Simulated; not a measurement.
**Equation of state of LuHg**

```xyz
2
Lattice="3.6100 0.0000 0.0000 0.0000 3.6100 0.0000 0.0000 0.0000 3.6100" Properties=species:S:1:pos:R:3 pbc="T T T"
Lu    1.8050    1.8050    1.8050
Hg    0.0000    0.0000    0.0000
```

Structure from Materials Project entry mp-2522 (possibly hypothetical), not relaxed further.

Spin–orbit coupling is left out, though it moves levels of the heavy atoms by tenths of an eV or more.

Levels of theory: DFT, PBE, all-electron LAPW, scalar-relativistic; DFT, PBE, PAW with the program's default frozen-core files, scalar-relativistic.

For LAPW: a Γ-centred 10×10×10 k mesh, Fermi–Dirac smearing of 0.05 eV, basis error target 0.5 meV/atom, no spin polarisation. PAW takes a cutoff of 420 eV at this cell. The runs share mesh, smearing and spin set-up. Plane-wave (PAW) pressures include the program's estimate of the Pulay term.

The cell above is scaled evenly, with fractional coordinates and shape held.

```json
{"V/V(cell)": "0.9405", "V (Å³/atom)": "22.124", "P, LAPW (GPa)": "8.76", "P, PAW (GPa)": "8.75"}
{"V/V(cell)": "0.9700", "V (Å³/atom)": "22.818", "P, LAPW (GPa)": "5.59", "P, PAW (GPa)": "5.58"}
{"V/V(cell)": "1.0000", "V (Å³/atom)": "23.524", "P, LAPW (GPa)": "2.84", "P, PAW (GPa)": "2.84"}
{"V/V(cell)": "1.0300", "V (Å³/atom)": "24.229", "P, LAPW (GPa)": "0.51", "P, PAW (GPa)": "0.51"}
{"V/V(cell)": "1.0600", "V (Å³/atom)": "24.935", "P, LAPW (GPa)": "-1.46", "P, PAW (GPa)": "-1.46"}
```

**Question.** What do Birch–Murnaghan fits to the pressures give?

**Answer.** LAPW: V0 = 24.40 Å³/atom, B0 = 71 GPa, B0′ = 4.6; PAW: V0 = 24.40 Å³/atom, B0 = 71 GPa, B0′ = 4.6.

PAW's V0 lies 0.00 % from the all-electron value and its B0 -0.2 %. Symmetry fixes shape and coordinates here, so this is the relaxed modulus.

Time and hardware: 10 timed runs behind this (inputs of 2 atoms) needed 6.5 to 43 s of wall time each (median 25 s), on one thread (processor not recorded). The program was a development build.
